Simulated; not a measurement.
## Strain and the gap of AlGaN2 (P-4m2)

AlGaN2 (P-4m2) from a database of computed structures, relaxed with r2SCAN in a PAW code. Space group P-4m2 (No. 115), tetragonal; a = 3.138 Å, c = 4.423 Å in the conventional setting, 10.89 Å³ an atom. Al is surrounded by 4 N at 1.89 Å; Ga is surrounded by 4 N at 1.95 Å; N is surrounded by 2 Al at 1.89 Å and 2 Ga at 1.95 Å.

The axes x, y and z are those of this cell:
```yaml
crystal:
  lattice:
    - [3.13847, 0.00000, 0.00000]
    - [0.00000, 3.13847, 0.00000]
    - [0.00000, 0.00000, 4.42272]
  atoms:
    - { symbol: Al, position: [0.50000, 0.50000, 0.50000] }
    - { symbol: Ga, position: [0.00000, 0.00000, 0.00000] }
    - { symbol: N, position: [0.50000, 0.00000, 0.73909] }
    - { symbol: N, position: [0.00000, 0.50000, 0.26091] }
```

Unstrained: With PBE the gap is 2.852 eV and direct, at Γ. r2SCAN gives a direct gap of 3.369 eV at Γ. HSE06 gives a direct gap of 4.164 eV at Γ. Meshes: PBE 8×8×6, r2SCAN 8×8×6, HSE06 6×6×4. Strains are changes of length per length. After each strain the atoms were relaxed again with r2SCAN within the symmetry that the strain leaves, so tilts or polar shifts that break it weren't tested; points keep the names that they have in the unstrained zone. (Simulation; spin polarisation is off.)

Changes of the least gap in eV (an overlap counts as a negative gap):
```
                            strain  volume change (%)  space group     PBE  r2SCAN   HSE06  energy rise, r2SCAN (meV/atom)
          uniaxial -2.16 % along z               -2.2        P-4m2  +0.185  +0.193  +0.207                             4.7
 isotropic +4.86 % on every length              +15.3        P-4m2  -1.007  -1.066  -1.152                           127.1
biaxial +2.22 % in x and y, z held               +4.5        P-4m2  -0.294  -0.312  -0.337                            14.6
 isotropic +1.53 % on every length               +4.7        P-4m2  -0.329  -0.348  -0.374                            13.9
```

Uniaxial -2.16 % along z, other directions held. HSE06: the gap goes from 4.164 to 4.371 eV (+0.207 eV); with r2SCAN the top three valence levels at Γ, grouped 2+1 from the top over 214 meV, become 2+1 over 143 meV. Stress change with r2SCAN, compression positive: xx +3.67, yy +3.67, zz +6.39 GPa.

Isotropic +4.86 % on every length. HSE06: the gap goes from 4.164 to 3.012 eV (-1.152 eV); with r2SCAN the top three valence levels at Γ, grouped 2+1 from the top over 214 meV, become 2+1 over 151 meV. Stress change with r2SCAN, compression positive: xx -21.69, yy -21.69, zz -21.48 GPa. For HSE06, dE_g/d ln V = -8.1 eV over this step.

Biaxial +2.22 % in x and y, z held. HSE06: the gap goes from 4.164 to 3.827 eV (-0.337 eV); with r2SCAN the top three valence levels at Γ, grouped 2+1 from the top over 214 meV, become 2+1 over 106 meV. Stress change with r2SCAN, compression positive: xx -9.24, yy -9.24, zz -6.23 GPa.

Isotropic +1.53 % on every length. HSE06: the gap goes from 4.164 to 3.790 eV (-0.374 eV); with r2SCAN the top three valence levels at Γ, grouped 2+1 from the top over 214 meV, become 2+1 over 190 meV. Stress change with r2SCAN, compression positive: xx -8.48, yy -8.48, zz -8.40 GPa. For HSE06, dE_g/d ln V = -8.2 eV over this step.

The meshes of the hybrids are coarse, so their gaps aren't converged to the digits shown.

The splittings at Γ are without spin-orbit coupling, which regroups them where it is of like size or larger.

Wall times with 4 atoms in the input: PBE single point (5 runs), 1.8 to 2 s each; r2SCAN single point (5 runs), 4.1 to 5.5 s each; HSE06 single point (5 runs), 32 to 41 s each. They ran on 4 threads of Arm Neoverse V1. Launch command: `dft run input.yaml --threads 4 --pin off --max-ram 4608MiB --backend cpu --events-out ev --progress --plain --runs-dir out`. The times give a sense of scale, and aren't a controlled comparison. The hosts were shared with other jobs. The program was a development build.
